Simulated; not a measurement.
AlAs built on the zincblende prototype at its r2SCAN geometry, in a PAW code. The base run uses PBE on a modest mesh; each further run changes one setting, sensibly or not. Doubtful ones may also carry a cap on iterations. All numbers are computed, and spin polarisation is off unless an edit sets a moment.

Base input:
```yaml
crystal:
  lattice:
    - [0.0, 2.8389246378, 2.8389246378]
    - [2.8389246378, 0.0, 2.8389246378]
    - [2.8389246378, 2.8389246378, 0.0]
  atoms:
    - { symbol: Al, position: [0.0, 0.0, 0.0] }
    - { symbol: As, position: [0.25, 0.25, 0.25] }
kpoints:
  mp_grid: { grid: [6, 6, 6] }
hamiltonian:
  xc: pbe
scf:
  occupations: { method: fixed }
  n_extra_bands: 4
output:
  forces: true
  stress: true
  eigenvalues: true
```

Base results:
```
Basis set: ecut = 420 eV, 893 PW (Γ)
Symmetry: 24 space group operations
Space group: F-43m (ITA 216)
k-points: 16 of 216 (time reversal used)
SCF converged after 6 iterations
Free energy (F): -5394.596959 eV
Fermi energy:    6.273853 eV
--- Stress (GPa, compression-positive) ---
        1.909197       0.000000       0.000000
        0.000000       1.909197       0.000000
        0.000000       0.000000       1.909197
  P = ⅓ Tr σ = 1.9092 GPa (19.092 kbar)
--- Band table (eV; the first three rows and the last of 16) ---
  k-point 0: bands = […, -28.0781, -28.0781, -5.5395, 6.2739, 6.2739, 6.2739, 8.2557, 10.5579, 10.5579, 10.5579]
  k-point 1: bands = […, -28.0781, -28.0781, -5.2748, 4.1864, 6.0143, 6.0143, 9.0550, 10.9899, 10.9899, 11.4325]
  k-point 2: bands = […, -28.0780, -28.0780, -4.6066, 1.8162, 5.6183, 5.6183, 8.6121, 11.1328, 11.1328, 13.7330]
  k-point 15: bands = […, -28.0784, -28.0775, -3.5805, 1.1170, 3.3759, 3.6212, 9.4491, 10.3779, 13.3640, 14.0688]
```
The gap over this mesh is 1.457 eV.

Command: `dft run input.yaml --threads 4 --pin off --max-ram 3686MiB --backend cpu --events-out ev --progress --plain --runs-dir out`. Wall time 0.81 s on 4 threads of Arm Neoverse N1 (shared host), load about 0.9 per core; peak host memory 0.34 GiB.

Problem. What happens with this change?
```yaml
scf:
  occupations: { method: cold, width: 0.001 }
```

Solution. Energy, stress and gap stay within 1 meV an atom, 0.1 GPa and 0.005 eV of the base. The width is small against the gap, so it doesn't matter.

Problem. What happens with this change?
```yaml
scf:
  max_iter: 3
```

Solution. No converged result was reached. It stopped after 3 iterations; the base needs 6. Nothing that it printed is a property of the solid.
```
SCF iter   1: HF=-5394.597363 eV  Δρ=1.44e-3  dr2=1.83e-3
SCF iter   2: HF=-5394.596968 eV  Δρ=4.54e-4  dr2=8.75e-5
SCF iter   3: HF=-5394.596947 eV  Δρ=2.00e-4  dr2=1.71e-5
```
```
Error: did not converge after 3 iterations: dr2 = 1.71e-5 (threshold 1.00e-7), under the density mixer `msr1`, which `scf.mixing.algorithm: auto` chose by the deck's other keys (type `scf.mixing.algorithm: msr1` to keep it) […]
```

Problem. Predict the outcome of this edit.
```yaml
scf:
  mixing: { beta: 1.0 }
  max_iter: 50
```

Solution. It converges in 6 iterations, as the base does. This key steers the way to the solution, not the solution: the results stay as they were.

Problem. What happens with this change?
```yaml
hamiltonian:
  dispersion: rvv10
```

Solution. The program doesn't start.
```
Error: inconsistent input (hamiltonian.dispersion, hamiltonian.xc): `dispersion: rvv10` has no transferable b for PBE exchange — Sabatini et al. (2013) fitted b=6.3 to rPW86, and the PBE refits of Peng & Perdew (2017) are task-dependent (b=6.6 S22 / b=10.0 layered). Use `xc: {exchange: rpw86, correlation: pbe}` for the original rVV10 or `xc: r2scan` for the r²SCAN+rVV10 pairing
```

The runs are scalar-relativistic, without spin-orbit coupling.
